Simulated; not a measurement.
# LiH: the effect of target pressure

The system is LiH.

```xyz
2
Lattice="0.0000 2.0368 2.0368 2.0368 0.0000 2.0368 2.0368 2.0368 0.0000" Properties=species:S:1:pos:R:3 pbc="T T T"
Li    0.0000    0.0000    0.0000
H     2.0368    2.0368    2.0368
```

Alike in all runs:

| Item | Value |
| --- | --- |
| Program | unnamed code |
| Task | relaxation of cell and atoms |
| Functional | PBEsol |
| Potentials or basis | all-electron LAPW, scalar-relativistic |
| Basis error allowed | 0.001 eV/atom |
| k mesh | 11 × 11 × 11 |
| Occupations | fermi-dirac, width 0.05 eV |
| Spin | no spin polarisation |

Each run relaxes the cell or the atoms first.

```csv
target pressure,relaxed volume (Å³/atom),gap on the mesh (eV)
0 GPa,?,?
5 GPa,7.04,2.85
10 GPa,6.48,2.77
20 GPa,5.73,2.62
30 GPa,5.23,2.50
```

What does the run with target pressure 0 GPa give?

Relaxed volume 7.87 Å³/atom; gap on the mesh 2.93 eV.

Worked out: In Murnaghan's law V^(-B') rises as a straight line in P. The other rows fit best with B' = 2.8, V0 = 7.83 Å³/atom and B0 = 40 GPa, which gives 7.83 Å³/atom at 0 GPa, against the run's 7.87. A parabola through the other rows of the gap on the mesh, of slope -0.0185 eV per GPa there, extrapolates to 2.94 eV, against the run's 2.93.

Caveats: an odd mesh through Γ misses points on the zone boundary, where band edges often lie; the volume moved by over 15 % (some runs).

Time and hardware: 5 timed runs behind this (PBEsol cell relaxation; inputs of 2 atoms) took 4.8 to 6.4 s of wall time each (median 5.4 s), on one thread of Arm Neoverse V1. Launch command: `dft run input.yaml --threads 1 --pin off --max-ram 3072MiB --backend cpu --events-out ev --progress --plain --runs-dir out`. The hosts were shared with other jobs. The program was a development build.
